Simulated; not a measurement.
## CsHS2O7 — O-17 NMR of the central transition

Cell: a computed structure from the Materials Project (it need not be an observed phase), atoms as given.

```cif
data_CsHS2O7
_symmetry_space_group_name_H-M 'P-1'
_symmetry_Int_Tables_number 2
_cell_length_a 5.5248
_cell_length_b 8.2110
_cell_length_c 8.8984
_cell_angle_alpha 94.371
_cell_angle_beta 101.948
_cell_angle_gamma 105.790
loop_
_atom_site_label
_atom_site_type_symbol
_atom_site_symmetry_multiplicity
_atom_site_Wyckoff_symbol
_atom_site_fract_x
_atom_site_fract_y
_atom_site_fract_z
Cs Cs 2 i 0.8039 0.1913 0.8631
H H 2 i 0.1813 0.3821 0.3519
S5 S 2 i 0.5215 0.3626 0.1865
S7 S 2 i 0.8435 0.1916 0.3844
O9 O 2 i 0.6129 0.2806 0.3535
O11 O 2 i 0.8431 0.0966 0.2413
O13 O 2 i 0.8000 0.1065 0.5151
O15 O 2 i 0.0928 0.3443 0.4395
O17 O 2 i 0.3591 0.4571 0.2416
O19 O 2 i 0.7583 0.4674 0.1558
O21 O 2 i 0.3801 0.2137 0.0717
```

One atom of each set is listed.

All values are calculated (DFT, r2SCAN, plane waves and PAW, scalar-relativistic, 500 eV cutoff, Γ-centred 4×3×3 k-points, Fermi–Dirac smearing 0.02 eV), not measured.

O-17 has I = 5/2 and Q = -25.58 mb (Pyykkö 2018); at 23.5 T its Larmor frequency is ν₀ = 135.7 MHz. Only the quadrupole interaction is simulated: positions count from each site's isotropic chemical shift, and shift anisotropy, dipolar and J coupling are left out.

Problem. Give C_Q, η, the quadrupolar product P_Q = |C_Q|(1 + η²/3)^½, the second-order isotropic shift and the breadth of the pattern (static powder) for each O site.

Solution. 

```
site                               first shell  C_Q (MHz)     η  P_Q (MHz)  δ_QIS (ppm)  breadth (kHz)
  O9            2 S at 1.62–1.72 Å, angle 124°      -10.6  0.77       11.6        -43.7           43.8
 O11                             1 S at 1.44 Å      -7.78  0.04       7.79        -19.8           14.5
 O13        1 S at 1.43 Å; also 1 Cs at 3.12 Å      -7.86  0.06       7.87        -20.2           15.0
 O15  1 H at 1.03 Å, 1 S at 1.55 Å, angle 113°      -9.50  0.70       10.2        -34.2           34.0
 O17         1 S at 1.47 Å; also 1 H at 1.57 Å      -8.47  0.34       8.63        -24.3           21.6
 O19        1 S at 1.45 Å; also 1 Cs at 3.21 Å      -8.07  0.30       8.19        -21.8           19.0
 O21   1 S at 1.45 Å; also 3 Cs at 3.29–3.34 Å      -8.09  0.27       8.19        -21.8           18.6
```

δ_QIS = −(ν_Q²/30ν₀²)[I(I+1) − 3/4](1 + η²/3) × 10⁶ ppm with ν_Q = 3|C_Q|/[2I(2I−1)]; it falls as 1/B₀² in ppm, and the breadth as 1/B₀ in kHz.

At O11, O13, O17, O19 and O21 V_zz points along its bond to S (within 3°) in each case.

The largest force is 0.6 eV/Å, so the atoms aren't at the calculated equilibrium and relaxing them would move these values.

Run time: the run behind this (22 atoms in its input) took 2.7 min of wall time on one thread of Arm Neoverse V1, with a peak memory of 1.7 GiB. Launch command: `dft run input.yaml --threads 1 --pin off --max-ram 2560MiB --backend cpu --events-out ev --progress --plain --runs-dir out`. The host was shared with other jobs. The program was a development build.
